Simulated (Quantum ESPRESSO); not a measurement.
The system is B2W.

```xyz
3
Lattice="3.0200 0.0000 0.0000 -1.5100 2.6154 0.0000 0.0000 0.0000 3.0500" Properties=species:S:1:pos:R:3 pbc="T T T"
W     0.0000    0.0000    0.0000
B     1.5100    0.8718    1.5250
B     0.0000    1.7436    1.5250
```

```yaml
Program: Quantum ESPRESSO 7.5
Task: phonons
Functional: PBE
Potentials_or_basis: JTH 2.0 PBE
Cutoff: 707 eV
Density_cutoff: 4245 eV
k_mesh: 7 × 7 × 6
Occupations: cold, width 0.2 eV
Spin: no spin polarisation
Mixing_beta: 0.5
Most_SCF_iterations: 120
SCF_threshold: 6e-10 Ry
```

Problem. What is the highest optical frequency at the zone centre?

Solution. 880 cm⁻¹, a mode of symmetry E2g (Raman).

Optical modes at Γ, degenerate ones joined:
| cm⁻¹ | components | symmetry | active in |
| --- | --- | --- | --- |
| 458 | 2 | E1u | IR |
| 548 | 1 | A2u | IR |
| 583 | 1 | B1g | silent |
| 880 | 2 | E2g | Raman |

Caveat: the k mesh is coarse; the mesh is thin for the phonons of a metal; the cell is more than 3 GPa from zero pressure, which shifts response properties.

Cost: the PBE phonon run behind this took 5.7 min (wall time) on one thread of Arm Neoverse V1. The host was shared with other jobs, which can slow a run.
